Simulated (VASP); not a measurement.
# A shortcut in VASP and its error: vacuum levels of a slab or layer

The shortcut: starting input without the dipole correction. The error is the difference from a run with the tightest settings of the same material, so other plain settings of the shortcut have their share in it. Wanted: face levels within 0.04 eV; energy within 2 meV/atom; forces within 0.02 eV/Å.

| Material | Functional | Face levels: error (eV) | Energy: error (meV/atom) | Forces: error (eV/Å) | Worst error over its tolerance |
|---|---|---|---|---|---|
| InAs (slab) | PBE | 0.915 | 0.4 | 0.035 | 23 |
| GaN (slab) | LDA | 1.565 | 3.9 | 0.063 | 39 |
| GaAs (slab) | PBE | 0.833 | 3.1 | 0.048 | 21 |
| BP (slab) | LDA | 0.426 | 1.0 | 0.086 | 11 |
| BeTe (slab) | PBEsol | 1.113 | 4.4 | 0.022 | 28 |
| ZrB₂ (slab) | r2SCAN | 0.815 | 1.6 | 0.011 | 20 |

6 of the 6 shortcut inputs miss the tolerance; the largest miss is GaN (slab), at 39 times it.

## A tuned input: GaN (slab), vacuum levels of a slab or layer

LDA; PAW potentials Ga_d, N (LDA set).

INCAR:
```
SYSTEM = GaN
PREC = Normal
ENCUT = 600
EDIFF = 1E-5
ISMEAR = 0
SIGMA = 0.1
LREAL = .False.
LASPH = .True.
ALGO = Fast
NELM = 150
LWAVE = .False.
LCHARG = .False.
GGA = CA
KPAR = 4
LVHAR = .True.
LVACPOTAV = .True.
LDIPOL = .True.
IDIPOL = 3
DIPOL = 0.5 0.5 0.5
AMIN = 0.01
```

KPOINTS:
```
Automatic mesh
0
Gamma
  11 11 1
  0 0 0
```

POSCAR:
```
GaN
1.0
    3.1567723004      0.0000000000      0.0000000000
   -1.5783861502      2.7338450060      0.0000000000
    0.0000000000      0.0000000000     18.3584405891
Ga N
4 4
Direct
    0.6666666700      0.3333333300      0.3070359998
    0.3333333300      0.6666666700      0.4472392375
    0.6666666700      0.3333333300      0.5874424752
    0.3333333300      0.6666666700      0.7276457128
    0.6666666700      0.3333333300      0.4125575248
    0.3333333300      0.6666666700      0.2723542872
    0.6666666700      0.3333333300      0.6929640002
    0.3333333300      0.6666666700      0.5527607625
```

Commands:
```
cat potpaw_LDA.64/Ga_d/POTCAR potpaw_LDA.64/N/POTCAR > POTCAR
mpirun -np 4 vasp_std > vasp.out
```

Wall-clock times: PBEsol relaxation (4 atoms), 15 min; LDA relaxation (2 runs, 6 to 8 atoms), 6.7 to 26 min each; PBE relaxation (2 runs, 4 atoms), 17 to 25 min each; r2SCAN relaxation (6 atoms), 94 min. They ran on 4 MPI ranks of various AMD EPYC and Intel Xeon processors. The times give a sense of scale, and aren't a controlled comparison. The hosts were shared with other jobs, which can slow a run.
